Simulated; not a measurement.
InSb: what a change does to the field gradients

Base: a COD entry, ions relaxed with PBE at fixed cell.

```
CELL_PARAMETERS angstrom
5.35700 0.00000 0.00000
0.00000 5.71200 0.00000
0.00000 0.00000 3.06300
ATOMIC_POSITIONS crystal
In 0.00000 0.00000 0.17224
In 0.50000 0.50000 0.82776
Sb 0.50000 0.00000 0.71496
Sb 0.00000 0.50000 0.28504
```

Sites (sets of like atoms) are named by element and the number of their first atom in this list.

Computed with an electronic-structure code: DFT, PBE, plane waves and PAW, scalar-relativistic, 420 eV cutoff, Γ-centred 9×8×15 k-points, Fermi–Dirac smearing 0.05 eV.

Gradients in 10²¹ V/m²:

| site | atoms | V_zz base | η base | V_zz variant | η variant |
| --- | --- | --- | --- | --- | --- |
| In | 1, 2 | -5.66 | 0.35 | -5.39 | 0.47 |
| Sb | 3, 4 | 12.03 | 0.95 | 12.17 | 0.98 |

(1) Which change was made?
A. volume scaled by 0.98, ions relaxed
B. volume scaled by 1.06, ions relaxed
C. z stretched by 3 %, ions relaxed
D. z compressed by 1 %, ions relaxed

Answers

(1) D. The largest change of V_zz is on In, from -5.66 to -5.39. In per cent, |V_zz| changes by -5 on In, +1 on Sb (all sites that start above 2).

The run finds no gap above 0.1 eV (a metal, or nearly one), so the gradients can move by 10 % or more with the k-mesh. Without spin–orbit coupling (the program notes it for In and Sb) the gradients can shift by some per cent, and by up to a factor of two, as the program warns. With these PAW files V_zz is typically within 2 to 3 % of all-electron values, but misses above 10 % occur on Sb.
For the base: At this cell the PBE pressure is 14 GPa, so with PBE the cell would grow if it were relaxed. The entry's cell may itself be off.
For the variant: At this changed cell the PBE pressure is 15 GPa.

Timing: 5 timed runs behind this (inputs of 4 atoms) needed 75 s to 2.3 min of wall time each (median 83 s), on one thread of Intel Xeon Platinum 8259CL (Skylake/Cascade Lake). Launch command: `dft run input.yaml --threads 1 --pin off --max-ram 3072MiB --backend cpu --events-out ev --progress --plain --runs-dir out`. The hosts were shared, and the program was a development build.
